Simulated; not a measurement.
Input and command of a plane-wave DFT calculation:

```yaml
crystal:
  lattice:
    - [5.0184321386, 0.0, 0.0]
    - [-2.5092160693, 4.3460897192, 0.0]
    - [0.0, 0.0, 5.5095000335]
  atoms:
    - { symbol: Si, position: [0.0, 0.4764209197, 0.3333333333] }
    - { symbol: Si, position: [0.5235790803, 0.5235790803, 0.0] }
    - { symbol: Si, position: [0.4764209197, 0.0, 0.6666666667] }
    - { symbol: O, position: [0.1583702968, 0.7439649916, 0.5389839618] }
    - { symbol: O, position: [0.5855946947, 0.8416297032, 0.8723172951] }
    - { symbol: O, position: [0.2560350084, 0.4144053053, 0.2056506284] }
    - { symbol: O, position: [0.4144053053, 0.2560350084, 0.7943493716] }
    - { symbol: O, position: [0.8416297032, 0.5855946947, 0.1276827049] }
    - { symbol: O, position: [0.7439649916, 0.1583702968, 0.4610160382] }
basis:
  ecutwfc: 420
  xc_grid: 2
kpoints:
  mp_grid: { grid: [6, 6, 4] }
  band_path: { path: [VBM, CBM], npoints: 2 }
hamiltonian:
  xc: pbe
scf:
  occupations: { method: gaussian, width: 0.01 }
output:
  forces: true
  stress: true
  eigenvalues: true
```

```bash
dft run input.yaml --threads 4 --pin off --max-ram 10240MiB --backend cpu --events-out ev --progress --plain --runs-dir out
```

Processor: Intel(R) Xeon(R) 6975P-C (Granite Rapids), 4 threads, on a host shared with other jobs.

Q: How long does it run, and how much memory does it take?

A: About 5.7 s on 4 threads of Intel(R) Xeon(R) 6975P-C (Granite Rapids), with other jobs on the host, peak memory 0.44 GiB. It solves 33 bands at 24 k points (the mesh reduced by the symmetry that the task leaves, which can be less than the crystal's) with about 2365 plane waves, in 6 SCF iterations.
